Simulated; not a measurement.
SrMg$_{2}$Sb$_{2}$: do energies and stresses tell the same story?

Method: DFT PBE, scalar-relativistic, plane waves, PAW.

Plane waves to 420 eV, a k mesh through Γ of 9×9×4 on the computed 5-atom cell and Gaussian smearing (0.02 eV); no spin polarisation.

Relaxed cell: P-3m1, a = 4.747 Å, b = 4.747 Å, c = 7.879 Å, α = 90.00°, β = 90.00°, γ = 120.00°, 5 atoms in the primitive cell. Whether it is the stable form of this composition wasn't checked.

Energies at zero smearing and pressures from the stress tensor, at volumes with shape and atoms relaxed:
| V (Å³/atom) | E − E(first) (meV/atom) | P (GPa) |
| --- | --- | --- |
| 27.058 | 0.00 | 6.29 |
| 27.980 | -30.44 | 4.33 |
| 28.903 | -50.46 | 2.66 |
| 29.825 | -61.56 | 1.23 |
| 30.748 | -65.04 | 0.01 |
| 31.670 | -61.99 | -1.04 |
| 32.593 | -53.35 | -1.94 |
| 33.823 | -34.51 | -2.94 |

Q: Check P = −dE/dV between neighbouring volumes, and get the bulk modulus from the pressures alone.

A: With 1 eV/Å³ = 160.2 GPa:
```csv
middle V (Å³/atom),−ΔE/ΔV (GPa),mean P (GPa)
27.519,5.288,5.314
28.442,3.476,3.499
29.364,1.929,1.947
30.287,0.604,0.619
31.209,-0.530,-0.517
32.131,-1.501,-1.490
33.208,-2.454,-2.438
```

The two differ by 0.03 GPa at most. The mean of two end pressures misses the average over a step by about ΔV² P″/12, up to 0.03 GPa here; with that taken off 0.00 GPa remains. Around V = 30.748 Å³/atom, the two neighbours give B = −V ΔP/ΔV = 30.748 × 2.27 / 1.845 = 37.9 GPa, against B0 = 37.7 GPa from the Birch–Murnaghan fit of the energies.

Wall-clock times with 5 atoms in the input, where recorded: PBE fixed-volume relaxation (7 runs), 34 to 39 s each on one thread (processor not recorded); PBE cell relaxation, 36 s on one thread of Intel Xeon Platinum 8175M (Skylake/Cascade Lake); PBE single point, 69 s on one thread (processor not recorded). The times give a sense of scale, and aren't a controlled comparison. Some hosts were shared, and the program was a development build.
